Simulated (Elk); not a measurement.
A run of Elk 11.2.3 (patched build) is set up as follows.

The input run.py:

```python
from ase import Atoms
from dftd3.ase import DFTD3
from dftd4.ase import DFTD4
from ase.calculators.elk import ELK, ElkProfile

atoms = Atoms(['Ta'],
              cell=[[-1.6512800000, 1.6512800000, 1.6512800000],
                    [1.6512800000, -1.6512800000, 1.6512800000],
                    [1.6512800000, 1.6512800000, -1.6512800000]],
              scaled_positions=[[0.0000000000, 0.0000000000, 0.0000000000]],
              pbc=True)
params = {
    'tasks': [[0]],
    'xctype': 20,
    'ngridk': [11, 11, 11],
    'rgkmax': 10.0,
    'gmaxvr': 20.0,
    'lmaxapw': 10,
    'lmaxo': 8,
    'nrmtscf': 1.5,
    'nxlo': 2,
    'lorbcnd': True,
    'nempty': 8,
    'epspot': 1e-06,
    'epsengy': 1e-05,
    'maxscl': 120,
    'stype': 3,
    'swidth': 0.001837466,
    'tforce': True,
}
atoms.calc = ELK(profile=ElkProfile(command="elk", sppath="./"), directory=".", **params)
print("forces (eV/A)")
print(atoms.get_forces().round(5))
print("energy (eV)", atoms.get_potential_energy())
for name, calc in [('D3', DFTD3(method='pbe', damping='d3zero')), ('D3(BJ)', DFTD3(method='pbe', damping='d3bj')), ('D4', DFTD4(method='pbe'))]:
    copy = atoms.copy()
    copy.calc = calc
    print("dispersion", name, "energy (eV)", copy.get_potential_energy())
print("Fermi level (eV)", atoms.calc.get_fermi_level())
```

Potentials or basis: APW+lo converged.

The run is started by

```bash
$ OMP_NUM_THREADS=2 python run.py
```

Task: Estimate the bulk modulus.

Result: 212 GPa.

Task: Estimate the equilibrium volume.

Result: 17.65 Å³/atom.

Energy against volume, from the lowest point:
```
volume (Å³/atom)  energy (meV/atom)
          16.930              20.95
          17.290               4.98
          17.650               0.00
          18.010               4.77
          18.371              18.21
          18.731              39.46
          19.091              67.91
```

The run has no spin-orbit coupling, so splittings on Ta are missing.

**Experimental background.**

“Pressure effects on the electronic structure and superconductivity of (TaNb)0.67(HfZrTi)0.33 high entropy alloy”, 2019, arxiv:1910.08312 quotes, for a bulk crystal of Ta: bulk modulus 194 GPa.

Against the measured bulk modulus of Ta, 194 GPa (quoted in “Pressure effects on the electronic structure and superconductivity of (TaNb)0.67(HfZrTi)0.33 high entropy alloy”, 2019, arxiv:1910.08312), the calculated 212 GPa is off by +9.5 %. The fit is for a static lattice scaled at fixed shape and fixed fractional positions.

Timing: the PBE+D3 equation of state behind this took 2.5 min of wall time on 2 threads of Arm Neoverse V1. The host was shared, so the time is rough.
